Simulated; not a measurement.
The following input was run with an electronic-structure code.

```yaml
crystal:
  lattice:
    - [4.068, 0.0, 0.0]
    - [0.0, 4.068, 0.0]
    - [0.0, 0.0, 4.068]
  atoms:
    - { symbol: "Y", position: [0.0, 0.0, 0.0] }
    - { symbol: Pd, position: [0.0, 0.5, 0.5] }
    - { symbol: Pd, position: [0.5, 0.0, 0.5] }
    - { symbol: Pd, position: [0.5, 0.5, 0.0] }
basis:
  ecutwfc: 500
kpoints:
  mp_grid: { grid: [10, 10, 10] }
hamiltonian:
  xc: r2scan
scf:
  occupations: { method: gaussian, width: 0.1 }
output:
  forces: true
  stress: true
  eigenvalues: true
relax:
  adjacent_minimum: "off"
  f_tol: 0.005
  max_steps: 80
  cell: { stress_tol: 0.05 }
```

Command:
```bash
dft run input.yaml --threads 1 --pin off --max-ram 2560MiB --backend cpu --events-out ev --progress --plain --runs-dir out
```

Level of theory: DFT r2SCAN, scalar-relativistic, plane waves, PAW.

Part of what the program printed, abridged:

```
Pseudopotentials: kind: paw
Pseudopotential: Y, paw, valence charge 11, recommended cutoff 500 eV (meta_gga)
Pseudopotential: Pd, paw, valence charge 18, recommended cutoff 500 eV (meta_gga)
Functional definition: r2SCAN
Crystal: 4 atoms, lattice volume = 67.320 Å³
Basis set: ecut = 500 eV, 1743 PW (Γ), exchange–correlation on 120×120×120 points (64 copies of the dense FFT grid, shifted against one another)
Bands: 39, of which v1, the nominal top of the filled ones, is band 33 counted from 1 (32 counted from 0)
Symmetry: 48 space group operations
Space group: Pm-3m (ITA 221), of the structure as read, at distance tolerance 4.1e-5 Å
k-points: 56 of 1000
Initial density: superposition of atomic densities (neutral atoms: chi_scale 0, normalization atom), corrected by the library's trained network
Initial wavefunctions: pseudopotential atomic-orbital guess
Functional: x = r2scan, c = r2scan; τ floored in thin density (d = 2e-4 eV/Å³)
SCF iter   1: F=—  HF=-24820.502590 eV  |F-HF|=—  |Δ(HF+E_count)|=         —  Δρ=1.99e-2  dr2=3.27e-1  dr2_τ=4.26e-2  ethr=1.77e-3  ⟨swp⟩=5.3  Hψ=7837  notcnv=0
SCF iter   2: F=—  HF=-24820.529438 eV  |F-HF|=—  |Δ(HF+E_count)|=   2.68e-2  Δρ=8.20e-3  dr2=3.74e-2  dr2_τ=5.35e-3  ethr=5.02e-4  ⟨swp⟩=2.6  Hψ=3718  notcnv=0  defer=82
SCF iter   3: F=—  HF=-24820.526232 eV  |F-HF|=—  |Δ(HF+E_count)|=   3.21e-3  Δρ=3.53e-3  dr2=1.12e-2  dr2_τ=3.38e-4  ethr=5.76e-5  ⟨swp⟩=1.3  Hψ=2151  notcnv=0  defer=82
SCF iter   4: F=—  HF=-24820.524536 eV  |F-HF|=—  |Δ(HF+E_count)|=   1.70e-3  Δρ=1.01e-3  dr2=4.91e-4  dr2_τ=6.44e-5  ethr=1.73e-5  ⟨swp⟩=2.1  Hψ=2820  notcnv=0  defer=82
SCF iter   5: F=—  HF=-24820.524614 eV  |F-HF|=—  |Δ(HF+E_count)|=   7.72e-5  Δρ=2.45e-4  dr2=8.59e-5  dr2_τ=2.36e-6  ethr=7.55e-7  ⟨swp⟩=2.0  Hψ=2992  notcnv=0  defer=82
SCF iter   6: F=—  HF=-24820.524625 eV  |F-HF|=—  |Δ(HF+E_count)|=   1.10e-5  Δρ=5.55e-5  dr2=1.00e-6  dr2_τ=1.53e-7  ethr=1.32e-7  ⟨swp⟩=2.0  Hψ=3067  notcnv=0  defer=82
SCF iter   7: F=—  HF=-24820.524626 eV  |F-HF|=—  |Δ(HF+E_count)|=   1.16e-6  Δρ=1.94e-5  dr2=3.89e-7  dr2_τ=1.70e-8  ethr=1.54e-10  ⟨swp⟩=9.7  Hψ=9234  notcnv=0
SCF iter   8: F=-24820.524626 eV  HF=-24820.524626 eV  |F-HF|=4.59e-9  |Δ(HF+E_count)|=   8.27e-8  Δρ=4.51e-6  dr2=2.64e-8  dr2_τ=2.08e-10  ethr=1.54e-10  ⟨swp⟩=2.4  Hψ=7272  notcnv=0
SCF 1 converged in 8 iterations: F = -24820.524626 eV  dr2 = 2.64e-8
relax step   1: F+E_penalty+E_count = -24820.52462584 eV  Δ(F+E_penalty+E_count) = +0.000e0 eV  max|allowed force component| = 3.852e-29 eV/Å  Δτ_max = 0.0000 Å  P = +2.853 GPa  Ω = 67.320 Å³  (8 SCF iters, dr2 threshold 1.00e-7 eV, accepted)
Crystal: 4 atoms, lattice volume = 70.805 Å³
Basis set: ecut = 500 eV, 1791 PW (Γ), exchange–correlation on 120×120×120 points (64 copies of the dense FFT grid, shifted against one another)
Initial density: handed on by an earlier stage of this run
Initial wavefunctions: those handed on with the density
SCF iter   1: F=—  HF=-24820.257425 eV  |F-HF|=—  |Δ(HF+E_count)|=         —  Δρ=1.47e-2  dr2=2.51e-1  dr2_τ=1.72e-1  ethr=3.85e-4  ⟨swp⟩=1.0  Hψ=9526  notcnv=0
SCF iter   2: F=—  HF=-24820.507185 eV  |F-HF|=—  |Δ(HF+E_count)|=   2.50e-1  Δρ=6.70e-3  dr2=2.30e-2  dr2_τ=8.43e-3  ethr=3.85e-4  ⟨swp⟩=2.0  Hψ=3447  notcnv=0
SCF iter   3: F=—  HF=-24820.506562 eV  |F-HF|=—  |Δ(HF+E_count)|=   6.24e-4  Δρ=2.88e-3  dr2=8.57e-3  dr2_τ=3.04e-4  ethr=3.54e-5  ⟨swp⟩=2.3  Hψ=3543  notcnv=0  defer=1
SCF iter   4: F=—  HF=-24820.504997 eV  |F-HF|=—  |Δ(HF+E_count)|=   1.56e-3  Δρ=1.19e-3  dr2=1.32e-3  dr2_τ=6.90e-5  ethr=1.32e-5  ⟨swp⟩=2.6  Hψ=3957  notcnv=0  defer=1
SCF iter   5: F=—  HF=-24820.504832 eV  |F-HF|=—  |Δ(HF+E_count)|=   1.65e-4  Δρ=1.52e-4  dr2=2.41e-5  dr2_τ=7.57e-7  ethr=2.03e-6  ⟨swp⟩=2.0  Hψ=2841  notcnv=0  defer=1
SCF iter   6: F=—  HF=-24820.504840 eV  |F-HF|=—  |Δ(HF+E_count)|=   7.43e-6  Δρ=6.63e-5  dr2=3.58e-6  dr2_τ=2.53e-7  ethr=3.71e-8  ⟨swp⟩=2.0  Hψ=3272  notcnv=0  defer=1
SCF iter   7: F=-24820.504840 eV  HF=-24820.504840 eV  |F-HF|=7.72e-9  |Δ(HF+E_count)|=   6.19e-7  Δρ=1.92e-5  dr2=3.84e-7  dr2_τ=1.80e-8  ethr=6.15e-10  ⟨swp⟩=6.5  Hψ=8446  notcnv=0
SCF 2 converged in 7 iterations: F = -24820.504840 eV  dr2 = 3.84e-7
relax step   2: F+E_penalty+E_count = -24820.50484022 eV  Δ(F+E_penalty+E_count) = +1.979e-2 eV  max|allowed force component| = 2.235e-29 eV/Å  Δτ_max = 0.0000 Å  P = -3.932 GPa  Ω = 70.805 Å³  energy of the carried Pulay correction = -4.404e-3 eV  (7 SCF iters, dr2 threshold 4.00e-7 eV, rejected (line search))
Crystal: 4 atoms, lattice volume = 68.743 Å³
SCF iter   1: F=—  HF=-24820.447886 eV  |F-HF|=—  |Δ(HF+E_count)|=         —  Δρ=8.98e-3  dr2=9.20e-2  dr2_τ=5.63e-2  ethr=1.53e-4  ⟨swp⟩=1.0  Hψ=9089  notcnv=0
SCF iter   2: F=—  HF=-24820.535054 eV  |F-HF|=—  |Δ(HF+E_count)|=   8.72e-2  Δρ=3.96e-3  dr2=7.55e-3  dr2_τ=3.12e-3  ethr=1.42e-4  ⟨swp⟩=2.0  Hψ=3176  notcnv=0
SCF iter   3: F=—  HF=-24820.534905 eV  |F-HF|=—  |Δ(HF+E_count)|=   1.49e-4  Δρ=1.62e-3  dr2=2.33e-3  dr2_τ=1.04e-4  ethr=1.16e-5  ⟨swp⟩=2.7  Hψ=3884  notcnv=0
SCF iter   4: F=—  HF=-24820.534547 eV  |F-HF|=—  |Δ(HF+E_count)|=   3.58e-4  Δρ=6.17e-4  dr2=4.41e-4  dr2_τ=1.61e-5  ethr=3.58e-6  ⟨swp⟩=2.8  Hψ=4150  notcnv=0
SCF iter   5: F=—  HF=-24820.534484 eV  |F-HF|=—  |Δ(HF+E_count)|=   6.31e-5  Δρ=1.08e-4  dr2=1.01e-5  dr2_τ=4.67e-7  ethr=6.78e-7  ⟨swp⟩=2.1  Hψ=2691  notcnv=0
SCF iter   6: F=—  HF=-24820.534483 eV  |F-HF|=—  |Δ(HF+E_count)|=   1.25e-6  Δρ=4.42e-5  dr2=1.47e-6  dr2_τ=8.37e-8  ethr=1.55e-8  ⟨swp⟩=2.0  Hψ=3019  notcnv=0
SCF iter   7: F=—  HF=-24820.534482 eV  |F-HF|=—  |Δ(HF+E_count)|=   4.93e-7  Δρ=1.47e-5  dr2=1.78e-7  dr2_τ=5.61e-9  ethr=2.27e-9  ⟨swp⟩=2.0  Hψ=2941  notcnv=0
SCF iter   8: F=—  HF=-24820.534482 eV  |F-HF|=—  |Δ(HF+E_count)|=   3.67e-8  Δρ=3.84e-6  dr2=1.28e-8  dr2_τ=3.43e-10  ethr=2.74e-10  ⟨swp⟩=2.0  Hψ=3067  notcnv=0
SCF iter   9: F=—  HF=-24820.534482 eV  |F-HF|=—  |Δ(HF+E_count)|=   6.03e-9  Δρ=1.09e-6  dr2=7.42e-10  dr2_τ=3.80e-11  ethr=1.97e-11  ⟨swp⟩=2.0  Hψ=3212  notcnv=0
SCF iter  10: F=—  HF=-24820.534482 eV  |F-HF|=—  |Δ(HF+E_count)|=  2.15e-10  Δρ=3.06e-7  dr2=6.70e-11  dr2_τ=1.82e-12  ethr=1.14e-12  ⟨swp⟩=2.0  Hψ=3041  notcnv=0
SCF iter  11: F=-24820.534482 eV  HF=-24820.534482 eV  |F-HF|=7.28e-12  |Δ(HF+E_count)|=  7.28e-12  Δρ=3.24e-8  dr2=4.55e-13  dr2_τ=5.84e-14  ethr=1.00e-12  ⟨swp⟩=5.5  Hψ=7264  notcnv=0
SCF 3 converged in 11 iterations: F = -24820.534482 eV  dr2 = 4.55e-13
relax step   3: F+E_penalty+E_count = -24820.53448224 eV  Δ(F+E_penalty+E_count) = -9.856e-3 eV  max|allowed force component| = 2.209e-29 eV/Å  Δτ_max = 0.0000 Å  P = -0.161 GPa  Ω = 68.743 Å³  energy of the carried Pulay correction = -1.825e-3 eV  (11 SCF iters, accepted)
Crystal: 4 atoms, lattice volume = 68.663 Å³
SCF iter   1: F=—  HF=-24820.534492 eV  |F-HF|=—  |Δ(HF+E_count)|=         —  Δρ=3.41e-4  dr2=1.32e-4  dr2_τ=8.91e-5  ethr=1.78e-7  ⟨swp⟩=2.0  Hψ=8834  notcnv=0
SCF iter   2: F=—  HF=-24820.534631 eV  |F-HF|=—  |Δ(HF+E_count)|=   1.40e-4  Δρ=1.51e-4  dr2=1.12e-5  dr2_τ=4.38e-6  ethr=1.78e-7  ⟨swp⟩=2.1  Hψ=3083  notcnv=0
SCF iter   3: F=—  HF=-24820.534625 eV  |F-HF|=—  |Δ(HF+E_count)|=   6.54e-6  Δρ=6.33e-5  dr2=3.96e-6  dr2_τ=1.52e-7  ethr=1.72e-8  ⟨swp⟩=2.9  Hψ=3947  notcnv=0
SCF iter   4: F=—  HF=-24820.534624 eV  |F-HF|=—  |Δ(HF+E_count)|=   6.88e-7  Δρ=2.09e-5  dr2=5.44e-7  dr2_τ=1.85e-8  ethr=6.09e-9  ⟨swp⟩=2.4  Hψ=3778  notcnv=0
SCF iter   5: F=-24820.534624 eV  HF=-24820.534624 eV  |F-HF|=2.35e-9  |Δ(HF+E_count)|=   7.02e-8  Δρ=3.68e-6  dr2=1.23e-8  dr2_τ=6.04e-10  ethr=1.00e-10  ⟨swp⟩=2.9  Hψ=7669  notcnv=0
SCF 4 converged in 5 iterations: F = -24820.534624 eV  dr2 = 1.23e-8
relax step   4: F+E_penalty+E_count = -24820.53462418 eV  Δ(F+E_penalty+E_count) = -1.419e-4 eV  max|allowed force component| = 1.282e-29 eV/Å  Δτ_max = 0.0000 Å  P = -0.002 GPa  Ω = 68.663 Å³  energy of the carried Pulay correction = -1.724e-3 eV  (5 SCF iters, dr2 threshold 6.52e-8 eV, accepted)
Initial wavefunctions: pseudopotential atomic-orbital guess (no wavefunctions were taken with the density)
SCF iter   1: F=—  HF=-24820.536411 eV  |F-HF|=—  |Δ(HF+E_count)|=         —  Δρ=9.76e-5  dr2=8.41e-7  dr2_τ=5.55e-6  ethr=7.76e-9  ⟨swp⟩=3.6  Hψ=14218  notcnv=0
SCF iter   2: F=—  HF=-24820.536414 eV  |F-HF|=—  |Δ(HF+E_count)|=   3.22e-6  Δρ=5.14e-5  dr2=2.78e-7  dr2_τ=2.98e-7  ethr=1.29e-9  ⟨swp⟩=3.0  Hψ=4036  notcnv=0
SCF iter   3: F=—  HF=-24820.536416 eV  |F-HF|=—  |Δ(HF+E_count)|=   1.47e-6  Δρ=1.11e-5  dr2=5.81e-8  dr2_τ=1.85e-8  ethr=4.27e-10  ⟨swp⟩=2.0  Hψ=3106  notcnv=0
SCF iter   4: F=—  HF=-24820.536416 eV  |F-HF|=—  |Δ(HF+E_count)|=   2.42e-8  Δρ=2.92e-6  dr2=5.25e-9  dr2_τ=7.33e-10  ethr=8.94e-11  ⟨swp⟩=3.0  Hψ=4213  notcnv=0
SCF iter   5: F=—  HF=-24820.536416 eV  |F-HF|=—  |Δ(HF+E_count)|=   2.77e-9  Δρ=7.84e-7  dr2=4.39e-10  dr2_τ=6.34e-11  ethr=8.08e-12  ⟨swp⟩=2.0  Hψ=3269  notcnv=0
SCF iter   6: F=-24820.536416 eV  HF=-24820.536416 eV  |F-HF|=3.64e-11  |Δ(HF+E_count)|=  4.00e-10  Δρ=1.49e-7  dr2=2.19e-11  dr2_τ=5.30e-12  ethr=1.00e-12  ⟨swp⟩=3.0  Hψ=8265  notcnv=0
SCF 5 converged in 6 iterations: F = -24820.536416 eV  dr2 = 2.19e-11
SCF converged after 6 iterations
Free energy (F): -24820.536416 eV
Harris-Foulkes:  -24820.536416 eV  (|F-HF|=3.64e-11)
Internal energy: -24820.530009 eV  (E = F + TS)
E sigma→0 (E₀):  -24820.533212 eV
Entropy (-TS):   -0.006407 eV (-1.602 meV/atom)
Fermi energy:    17.169243 eV
--- Per-component energies (eV) ---
  E_band       = -633.448215
  E_kinetic    = 1859.270317
  E_local      = -6578.325192  (includes V_loc(G=0)·N_el)
  E_nonlocal   = 701.608669
  E_hartree    = 2670.584682
  E_xc         = -652.074674
  E_vxc        = -925.423221  (∫ρ·V_xc dr)
  E_paw        = -14159.594879  (= ΣΔE_a)
  E_vpaw       = -1096.317430  (= ΣTr[D̂ρ^β])
  E_aug_tail   = 0.000328  (compensation charges beyond the density's cutoff)
  E_vtau       = 64.569132  (kinetic-family band-sum trace: ∫τ·v_τ [+ j·A + Jᵃ·Aᵃ] dr)
  E_ewald      = -8660.489045
  E_core_change = -1.510213  (= ΣΔE_core)
  E_smearing   = -0.006407  (= −TS)
--- Forces (eV/Å), atoms counted from 1 ---
  atom   1  Y      0.00000000     0.00000000     0.00000000
  atom   2  Pd     0.00000000     0.00000000     0.00000000
  atom   3  Pd     0.00000000     0.00000000     0.00000000
  atom   4  Pd     0.00000000     0.00000000     0.00000000
--- Stress (GPa, compression-positive) ---
        0.013865       0.000000       0.000000
        0.000000       0.013865       0.000000
        0.000000       0.000000       0.013865
  P = ⅓ Tr σ = 0.0139 GPa (0.139 kbar)
--- Band table (eV; the first three rows and the last of 56) ---
  k-point 0: bands = ["-69.1224", "-69.0928", "-69.0928", "-34.1191", "-34.1191", "-34.1191", "-34.0560", "-34.0560", "-34.0560", "-33.8809", "-33.8809", "-33.8809", "-26.2421", "-5.6177", "-5.6177", "-5.6177", "10.7949", "12.2309", "12.2309", "12.5959", "12.6976", "12.6976", "12.6976", "14.7634", "14.7634", "14.7634", "16.0443", "16.0443", "16.5728", "17.0474", "17.0474", "17.0474", "20.9197", "20.9197", "20.9197", "20.9475", "20.9475", "23.2327", "23.2327"]
  k-point 1: bands = ["-69.1218", "-69.0934", "-69.0928", "-34.1171", "-34.1171", "-34.1165", "-34.0566", "-34.0566", "-34.0562", "-33.8842", "-33.8823", "-33.8823", "-26.2411", "-5.6311", "-5.6191", "-5.6191", "10.9212", "12.3000", "12.3136", "12.6559", "12.7378", "12.7654", "12.7654", "14.7103", "14.7981", "14.7981", "15.9837", "16.0499", "16.5080", "16.8456", "16.8456", "17.0476", "19.8915", "20.8370", "20.8370", "20.8774", "21.5819", "23.2051", "23.3833"]
  k-point 2: bands = ["-69.1199", "-69.0953", "-69.0928", "-34.1113", "-34.1113", "-34.1092", "-34.0586", "-34.0586", "-34.0566", "-33.8930", "-33.8861", "-33.8861", "-26.2383", "-5.6658", "-5.6227", "-5.6227", "11.2866", "12.4875", "12.5504", "12.8247", "12.8544", "12.9659", "12.9659", "14.5599", "14.8896", "14.8896", "15.8142", "16.0534", "16.3270", "16.3496", "16.3496", "17.0480", "18.6171", "20.5256", "20.5256", "20.6883", "21.8493", "23.1357", "23.9167"]
  k-point 55: bands = ["-69.1026", "-69.1026", "-69.1026", "-34.1459", "-34.1459", "-34.1459", "-34.0625", "-33.9953", "-33.9953", "-33.9953", "-33.8473", "-33.8473", "-26.2299", "-5.6902", "-5.6902", "-5.6902", "12.4602", "12.4602", "12.4602", "12.7194", "14.2249", "14.2249", "14.2249", "14.8992", "14.8992", "14.8992", "15.0716", "15.0716", "16.7152", "16.7152", "16.7152", "18.1492", "19.0505", "19.0505", "19.0505", "19.9679", "19.9679", "19.9679", "22.9288"]
--- Relaxed structure (4 steps of the walk, 3 accepted, 1 SCFs on fresh bases) ---
  F+E_penalty+E_count = -24820.53641579 eV   max|allowed force component| = 1.104e-29 eV/Å   (the final SCF, on the basis selected at the relaxed cell)
  cell:  # Å, volume = 68.6628 Å³
    - [4.09487460, 0.0, 0.0]
    - [0.0, 4.09487460, 0.0]
    - [0.0, 0.0, 4.09487460]
  atoms:
    - { symbol: Y, position: [0.0, 0.0, 0.0] }
    - { symbol: Pd, position: [0.0, 0.5, 0.5] }
    - { symbol: Pd, position: [0.5, 0.0, 0.5] }
    - { symbol: Pd, position: [0.5, 0.5, 0.0] }
```

The relaxation met its thresholds.

Time: 91 s on 1 thread of Arm Neoverse V1, on a shared host, peak memory 0.55 GiB.